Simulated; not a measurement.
# EuMn2P2 (P-3m1): phonons with PBE

Aim: the phonons of EuMn2P2 with PBE.

Everything below comes from runs of the program. Logs are shortened: lines on timing, memory, paths and dates and some standing lists are left out, and cuts for length are marked.

**Measured values to compare with.**

From “Magnetic phase crossover in strongly correlated EuMn2P2”, 2022, arxiv:2209.01707, for a bulk crystal of EuMn2P2: band gap 0.2 eV (from transport).

The runs below are set against these values where they give the same quantity.

**1. Starting point**

The structure is trigonal, space group P-3m1 (No. 164). Conventional cell: a = 4.143 Å, b = 4.143 Å, c = 7.034 Å, α = 90.00°, β = 90.00°, γ = 120.00°. Eu (site symmetry -3m) is surrounded by 6 P at 3.01 Å. Around Mn (site symmetry 3m) lie 4 P at 2.53 to 2.54 Å. Around P (site symmetry 3m) lie 4 Mn at 2.53 to 2.54 Å.

**2. Phonons, PBE, collinear spin, ferromagnetic start**

The input, input.yaml:

```yaml
crystal:
  lattice:
    - [4.143, 0.0, 0.0]
    - [-2.0715, 3.5879432479, 0.0]
    - [0.0, 0.0, 7.034]
  atoms:
    - { symbol: Eu, position: [0.0, 0.0, 0.0], spin: 7.0 }
    - { symbol: Mn, position: [0.6666666667, 0.3333333333, 0.38], spin: 4.0 }
    - { symbol: Mn, position: [0.3333333333, 0.6666666667, 0.62], spin: 4.0 }
    - { symbol: P, position: [0.6666666667, 0.3333333333, 0.74] }
    - { symbol: P, position: [0.3333333333, 0.6666666667, 0.26] }
hamiltonian:
  xc: pbe
  pseudopotentials: { kind: paw }
magnetization:
  spin_polarized: true
kpoints:
  mp_grid: { grid: [6, 6, 4] }
scf:
  occupations: { method: fermi_dirac, width: 0.05 }
phonons:
  method: dfpt
```

Potentials or basis: built-in PAW.

Started as:

```
$ dft run input.yaml --threads 2 --pin off --max-ram 5632MiB --backend cpu --events-out ev --progress --plain --runs-dir out
```

Log:

```text
Warning: RAYON_NUM_THREADS=2 ignored (pool sized by the plan → 2); use --threads N
Engine: dft, aarch64-unknown-linux-gnu
Pseudopotentials: kind: paw
Pseudopotential: Eu, paw, valence charge 17, recommended cutoff 420 eV (normal), Eu.paw
Pseudopotential: Mn, paw, valence charge 15, recommended cutoff 420 eV (normal), Mn.paw
Pseudopotential: P, paw, valence charge 5, recommended cutoff 420 eV (normal), P.paw
Functional definition: PBE
  parameter kappa = 0.804
  parameter beta = 0.06672455060314922
  exchange = pbe_x(kappa = kappa, mu = beta*pi^2/3)
  correlation = pbe_c(beta = beta)
Crystal: 5 atoms, lattice volume = 104.559 Å³
Basis set: ecut = 420 eV, 2027 PW (Γ), exchange–correlation on 60×60×96 points (8 copies of the dense FFT grid, shifted against one another)
Bands: 44, of which v1, the nominal top of the filled ones, is band 29 counted from 1 (28 counted from 0)
Symmetry: 12 space group operations
Space group: P-3m1 (ITA 164), of the structure as read, at distance tolerance 4.7e-5 Å
Magnetic group: BNS 164.85 (UNI 1315), of the structure as read, at distance tolerance 4.7e-5 Å
k-points: 24 of 144
Non-local potential: Eu, projectors of the file, l = 0: 3, l = 1: 2, l = 2: 2, l = 3: 3
Non-local potential: Mn, projectors of the file, l = 0: 3, l = 1: 2, l = 2: 3, l = 3: 1
Non-local potential: P, projectors of the file, l = 0: 2, l = 1: 2, l = 2: 2
PAW form: soft (Blöchl's): semilocal exchange-correlation on the pseudo side does not see the compensation charge
PAW one-centre angular grid: Eu, 590 points (default); XC on 64 Gauss nodes
PAW one-centre angular grid: Mn, 590 points (default); XC on 64 Gauss nodes
PAW one-centre angular grid: P, 110 points (default); XC on 64 Gauss nodes
Initial density: superposition of atomic densities (chi_scale 0.1, normalization cell)
Starting moments: Σ|m| = 15 μB on 3 of 5 sites
Initial wavefunctions: pseudopotential atomic-orbital guess
Functional: x = pbe(κ = 0.804, μ = 0.2195149727645171), c = pbe(β = 0.06672455060314922)
SCF 1 converged in 24 iterations: F = -18078.344756 eV  dr2 = 5.58e-8
k-points: 47 of 144 (irreducible under 2 space group operations, time reversal used)
Initial density: read from a saved state, or passed on in memory by an earlier SCF of this step, an earlier step, the calling program or the single point that the run made first
Starting moments: Σ|m| = 15 μB on 3 of 5 sites; this step starts from the density that it was given
iter 1 solved again at ethr=1.47e-7 eV; its pass at ethr=3.10e-3 eV (dr2=8.40e-5 eV) is discarded
SCF iter   1: F=—  HF=-18078.344756 eV  |F-HF|=—  |Δ(HF+E_count)|=         —  Δρ=3.81e-6 (↑3.64e-6 ↓3.81e-6)  dr2=1.91e-8  dr2_m=9.96e-9  M=13.789 μB ∫|m|=14.313 μB  β_m=0.65  ethr=1.47e-7  ⟨swp⟩=4.5  Hψ=30360  notcnv=0
eigensolver tolerance schedule: the retry pair's looser diagonalisation over-reported the residual by 4392.15 of it (diagonalisation noise at 0.26 of the residual, at the tolerance the schedule requests for it); recorded, not acted on — ethr = c·dr2/N_el stays at c = 1.0e-1
preconditioner: auto → Kerker (q_TF=auto, 2.466 Å⁻¹)  [metal: Δε(μ)=0.010 eV  Ē_g=8.754 eV  σ=0.050 eV  W_gap=0.05  n_scr=22 (ndim 8)  ℏωp=22.7 eV  f_vac=0.001  D(μ)=8.46/eV (n_scr^D=98)]
spin=Collinear: Kerker preconditioning applied to the charge; magnetization (m = ρ↑ − ρ↓) channel mixes plain (no charge-response kernel on spin).
SCF iter   2: F=—  HF=-18078.344756 eV  |F-HF|=—  |Δ(HF+E_count)|=   4.05e-7  Δρ=3.51e-6 (↑3.51e-6 ↓1.89e-6)  dr2=2.01e-8  dr2_m=4.56e-9  M=13.789 μB ∫|m|=14.313 μB  β_m=0.42  ethr=3.35e-11  ⟨swp⟩=3.8  Hψ=9162  notcnv=0
SCF iter   3: F=—  HF=-18078.344756 eV  |F-HF|=—  |Δ(HF+E_count)|=  1.09e-11  Δρ=1.77e-6 (↑1.57e-6 ↓1.77e-6)  dr2=8.90e-9  dr2_m=1.86e-9  M=13.789 μB ∫|m|=14.313 μB  β_m=0.71  ethr=3.35e-11  ⟨swp⟩=2.0  Hψ=4657  notcnv=0
SCF iter   4: F=—  HF=-18078.344756 eV  |F-HF|=—  |Δ(HF+E_count)|=   3.34e-9  Δρ=1.38e-6 (↑8.07e-7 ↓1.38e-6)  dr2=1.52e-9  dr2_m=9.98e-10  M=13.789 μB ∫|m|=14.313 μB  β_m=0.66  ethr=1.56e-11  ⟨swp⟩=2.2  Hψ=6012  notcnv=0
SCF iter   5: F=—  HF=-18078.344756 eV  |F-HF|=—  |Δ(HF+E_count)|=  5.71e-10  Δρ=1.34e-6 (↑1.34e-6 ↓1.25e-6)  dr2=5.58e-10  dr2_m=1.53e-9  M=13.788 μB ∫|m|=14.312 μB  β_m=0.81  ethr=2.67e-12  ⟨swp⟩=2.0  Hψ=6077  notcnv=0
SCF iter   6: F=—  HF=-18078.344756 eV  |F-HF|=—  |Δ(HF+E_count)|=  3.64e-11  Δρ=8.64e-7 (↑4.37e-7 ↓8.64e-7)  dr2=1.10e-9  dr2_m=3.28e-10  M=13.788 μB ∫|m|=14.312 μB  β_m=0.90  ethr=1.00e-12  ⟨swp⟩=2.2  Hψ=6506  notcnv=0
SCF iter   7: F=—  HF=-18078.344756 eV  |F-HF|=—  |Δ(HF+E_count)|=  1.31e-10  Δρ=4.02e-7 (↑2.29e-7 ↓4.02e-7)  dr2=2.10e-10  dr2_m=8.53e-11  M=13.788 μB ∫|m|=14.312 μB  β_m=0.95  ethr=1.00e-12  ⟨swp⟩=2.0  Hψ=6136  notcnv=0
SCF iter   8: F=—  HF=-18078.344756 eV  |F-HF|=—  |Δ(HF+E_count)|=  1.46e-11  Δρ=1.60e-7 (↑1.25e-7 ↓1.60e-7)  dr2=2.70e-11  dr2_m=1.52e-11  M=13.788 μB ∫|m|=14.312 μB  β_m=0.98  ethr=1.00e-12  ⟨swp⟩=1.7  Hψ=5021  notcnv=0
SCF iter   9: F=—  HF=-18078.344756 eV  |F-HF|=—  |Δ(HF+E_count)|=  7.28e-12  Δρ=7.91e-8 (↑7.91e-8 ↓4.53e-8)  dr2=2.37e-12  dr2_m=3.20e-12  M=13.788 μB ∫|m|=14.312 μB  β_m=0.99  ethr=1.00e-12  ⟨swp⟩=1.1  Hψ=4145  notcnv=0
SCF iter  10: F=—  HF=-18078.344756 eV  |F-HF|=—  |Δ(HF+E_count)|=    0.00e0  Δρ=2.05e-8 (↑2.05e-8 ↓1.49e-8)  dr2=1.54e-12  dr2_m=1.19e-13  M=13.788 μB ∫|m|=14.312 μB  β_m=0.99  ethr=1.00e-12  ⟨swp⟩=1.0  Hψ=4139  notcnv=0
SCF iter  11: F=-18078.344756 eV  HF=-18078.344756 eV  |F-HF|=7.28e-12  |Δ(HF+E_count)|=  7.28e-12  Δρ=1.44e-8 (↑1.44e-8 ↓5.22e-9)  dr2=4.38e-13  dr2_m=5.06e-14  M=13.788 μB ∫|m|=14.312 μB  ethr=1.00e-12  ⟨swp⟩=5.4  Hψ=18121  notcnv=0
SCF 2 converged in 11 iterations: F = -18078.344756 eV  dr2 = 4.38e-13
DFPT response loops at Γ: preconditioner auto → Kerker (q_TF=auto, 2.466 Å⁻¹) (partly filled bands, converged f_vac=0.001); β = 1.00, the filter's whole step (`scf.mixing.beta` (0.30) is not read by the response loops under this deck's `scf.mixing.preconditioner`; to damp them name `kerker` or `kerker_dos`, under which they read `scf.mixing.beta`, and type it under 1.00, their step now; both keys bind the ground state too); Broyden in place of MSR1
SCF converged after 11 iterations
Magnetization: 13.7884 μB (35.3942 up, 21.6058 down)
Absolute magnetization: 14.3138 μB (∫|ρ↑−ρ↓|, with the PAW one-centre terms)
Spin contamination: 0.2241 ħ² per cell (⟨S²⟩ above its minimum at these occupations)
Per-site moments (μB) at R_I (Å): [(6.650666414065879, 1.2420387155546793), (3.27033545331642, 1.0445490000000002), (3.2703354533164206, 1.0445490000000002), (-0.10420139603327316, 1.0445490000000002), (-0.10420139603327311, 1.0445490000000002)]
Free energy (F): -18078.344756 eV
Harris-Foulkes:  -18078.344756 eV  (|F-HF|=7.28e-12)
Internal energy: -18078.277221 eV  (E = F + TS)
E sigma→0 (E₀):  -18078.310988 eV
Entropy (-TS):   -0.067535 eV (-13.507 meV/atom)
Fermi energy:    10.239071 eV
--- Per-component energies (eV) ---
  E_band       = -597.717845
  E_kinetic    = 1096.422393
  E_local      = -7084.513694  (includes V_loc(G=0)·N_el)
  E_nonlocal   = 1023.630693
  E_hartree    = 2908.763111
  E_xc         = -525.870668
  E_vxc        = -612.912040  (∫ρ·V_xc dr)
  E_paw        = -10128.187684  (= ΣΔE_a)
  E_vpaw       = -837.871414  (= ΣTr[D̂ρ^β])
  E_aug_tail   = -0.000014  (compensation charges beyond the density's cutoff)
  E_ewald      = -5368.521358
  E_smearing   = -0.067535  (= −TS)
  E_closure    = -0.000000  (closes the sum)
  Σ components = -18078.344756   (vs F -18078.344756, Δ=0.00e0)
--- Band table (eV; the first three rows and the last of 94) ---
  k-point 0 ↑: bands = ["-70.6140", "-70.6053", "-39.4176", "-39.4176", "-39.3893", "-39.3893", "-39.2778", "-39.2505", "-30.9587", "-9.7535", "-9.5978", "-9.5978", "-0.8953", "0.2559", "5.3057", "6.5493", "6.5493", "6.6987", "6.7164", "6.7164", "7.8197", "7.8197", "8.3654", "8.6277", "8.6277", "9.5444", "9.7155", "9.7155", "9.8454", "9.8723", "9.8723", "9.8862", "10.0737", "10.0737", "11.4428", "11.6570", "11.6770", "11.6770", "12.3677", "12.7819", "12.7819", "13.2526", "13.8859", "13.8859"]
  k-point 1 ↑: bands = ["-70.6140", "-70.6053", "-39.4176", "-39.4176", "-39.3893", "-39.3893", "-39.2778", "-39.2505", "-30.9587", "-9.7542", "-9.5978", "-9.5978", "-0.7559", "0.0573", "5.4714", "6.4734", "6.4734", "6.6868", "6.7934", "6.7934", "7.8668", "7.8668", "8.3399", "8.5961", "8.5961", "9.5751", "9.7137", "9.7137", "9.8448", "9.8594", "9.8594", "9.8862", "10.1208", "10.1208", "10.4415", "11.3899", "11.3899", "12.3845", "12.8792", "12.8792", "13.0351", "13.2213", "14.2843", "14.2843"]
  k-point 2 ↑: bands = ["-70.6140", "-70.6053", "-39.4176", "-39.4176", "-39.3893", "-39.3893", "-39.2778", "-39.2505", "-30.9587", "-9.7550", "-9.5978", "-9.5978", "-0.4545", "-0.3004", "5.6557", "6.4239", "6.4239", "6.6527", "6.8443", "6.8443", "7.9165", "7.9165", "8.3197", "8.5624", "8.5624", "9.7114", "9.7114", "9.7491", "9.7685", "9.8507", "9.8507", "9.8862", "9.9313", "10.1765", "10.1765", "11.1537", "11.1537", "12.4421", "12.8969", "12.8969", "13.1626", "14.2387", "14.9990", "14.9990"]
  k-point 46 ↓: bands = ["-67.0063", "-67.0030", "-35.9123", "-35.9025", "-35.8011", "-35.7841", "-35.7704", "-35.7593", "-27.9374", "-7.6133", "-7.4789", "-7.4399", "0.1784", "0.3329", "5.9930", "6.4333", "7.1935", "7.5291", "7.7334", "7.8837", "9.9242", "10.2309", "10.4039", "10.8995", "11.4545", "11.5326", "11.6347", "11.7842", "12.0227", "12.6623", "13.8347", "13.9019", "14.2675", "14.3923", "14.4005", "14.4745", "14.5671", "14.7514", "14.8492", "15.1897", "15.9676", "16.2281", "16.3636", "16.6553"]
--- Phonons (Γ-DFPT): 6 representative perturbations + reference, on 47 of 144 k-points (Σ response iterations 21) ---
  k mesh reduced under 2 symmetry operations, with k and −k counted as one. Each operation leaves every solved perturbation unchanged. A smaller set is not used because it would not reduce the number of displacements times k-points to solve
  ASR residual: 6.067e-4 → 0.000e0 eV/Å²; symmetrization residual: 1.549e-5 eV/Å²
  ASR residual per site (eV/Å²): 6.23e-5 6.07e-4 6.07e-4 1.00e-5 1.00e-5
  Γ frequencies (cm⁻¹): -75.80 -75.80 -52.31 0.00 0.00 0.00 98.86 98.86 117.83 176.92 176.92 201.17 234.84 234.84 244.91
  non-analytic LO–TO correction: not included (Born effective charges unavailable; polar crystals: no LO–TO splitting at Γ)
```

It took 3.5 min on 2 threads of Arm Neoverse V1, shared host; peak memory 1.4 GiB.

Results:

| Item | Value |
| --- | --- |
| Free energy | -18078.3448 eV |
| Band gap on the k mesh | none (metal or under the smearing width) |
| Net moment | 13.79 μB per cell |
| Absolute moment | 14.31 μB per cell |
| Site moments | Eu +6.65; Mn +3.27; P -0.10 μB |
| Highest phonon frequency at Γ | 245 cm⁻¹ |
| Most unstable mode | 76i cm⁻¹ |

Phonon frequencies in cm⁻¹ (negative: imaginary):
```csv
q point,frequencies
"(0.000, 0.000, 0.000)",-76 -76 -52 0 0 0 99 99 118 177 177 201 235 235 245
```

Caveat: some modes are imaginary; spin-orbit coupling is left out, which moves the levels of the heavy elements; without U or exact exchange the f levels are misplaced, which can close gaps and shift moments and volumes; only a ferromagnetic start was run, and an antiferromagnetic order may lie lower in energy.

**3. Against experiment**

Step 2. Measured gap of EuMn2P2: 0.2 eV (from transport; “Magnetic phase crossover in strongly correlated EuMn2P2”, 2022, arxiv:2209.01707). This calculation gives 0.00 eV (-0.20 eV). Spin-orbit coupling on Eu is left out. The value is that of PBE on a finite k mesh, which can miss the band edges, without temperature or zero-point motion. Semilocal functionals fall short of measured gaps as a rule. The run's magnetic order (collinear spin, ferromagnetic start) needn't be the measured crystal's.
